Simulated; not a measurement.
WO3:

```
CELL_PARAMETERS angstrom
3.80620 0.00000 0.00000
0.00000 3.80620 0.00000
0.00000 0.00000 3.80620
ATOMIC_POSITIONS crystal
W 0.00000 0.00000 0.00000
O 0.50000 0.00000 0.00000
O 0.00000 0.50000 0.00000
O 0.00000 0.00000 0.50000
```

The cell comes from a database or a generator and needn't be the stable form of this composition.

```yaml
Program: an electronic-structure code
Task: relaxation of cell and atoms
Functional: revPBE
Potentials_or_basis: built-in PAW
Cutoff: "420 eV (not typed: the program's choice for these potentials)"
k_mesh: 7 × 7 × 7
Occupations: fermi-dirac, width 0.05 eV
Spin: no spin polarisation
```

At the start: volume 13.79 Å³/atom.

Q: Where does the relaxation end?

A: It ends after 6 steps and the volume is 14.16 Å³/atom (+2.7 %); space group Pm-3m (No. 221, to 0.05 Å).

The path:
| step | energy change (eV) | largest force (eV/Å) | volume (Å³) |
| --- | --- | --- | --- |
| 1 | 0.0000 | 0.0000 | 55.14 |
| 2 | -0.0221 | 0.0000 | 56.67 |
| 3 | -0.0225 | 0.0000 | 56.58 |
| 4 | -0.0284 | 0.0000 | 56.58 |
| 5 | -0.0283 | 0.0000 | 56.62 |
| 6 | -0.0284 | 0.0000 | 56.62 |

Final structure:
```cif
data_structure
_symmetry_space_group_name_H-M 'P 1'
_symmetry_Int_Tables_number 1
_cell_length_a 3.8400
_cell_length_b 3.8400
_cell_length_c 3.8400
_cell_angle_alpha 90.000
_cell_angle_beta 90.000
_cell_angle_gamma 90.000
_cell_volume 56.62
loop_
_atom_site_label
_atom_site_type_symbol
_atom_site_fract_x
_atom_site_fract_y
_atom_site_fract_z
_atom_site_occupancy
W1 W 0.00000 0.00000 0.00000 1
O1 O 0.50000 0.00000 0.00000 1
O2 O 0.00000 0.50000 0.00000 1
O3 O 0.00000 0.00000 0.50000 1
```

Caveat: the plane-wave basis is chosen anew once the cell has moved, so the energies of steps on either side of that aren't comparable; the pressure holds a Pulay correction of +0.6 GPa for the finite cutoff; the PAW data sets come from PBE, with cores solved anew for the run's functional, which leaves a small shift of forces and pressure.

A run of the revPBE cell relaxation behind this (4 atoms in its input) needed 7.1 s on one thread of Intel Xeon at 2.3 GHz, with a peak memory of 0.35 GiB. Launch command: `dft run input.yaml --threads 1 --pin off --max-ram 3584MiB --backend cpu --events-out ev --progress --plain --runs-dir out`. The host was shared, and the program was a development build.
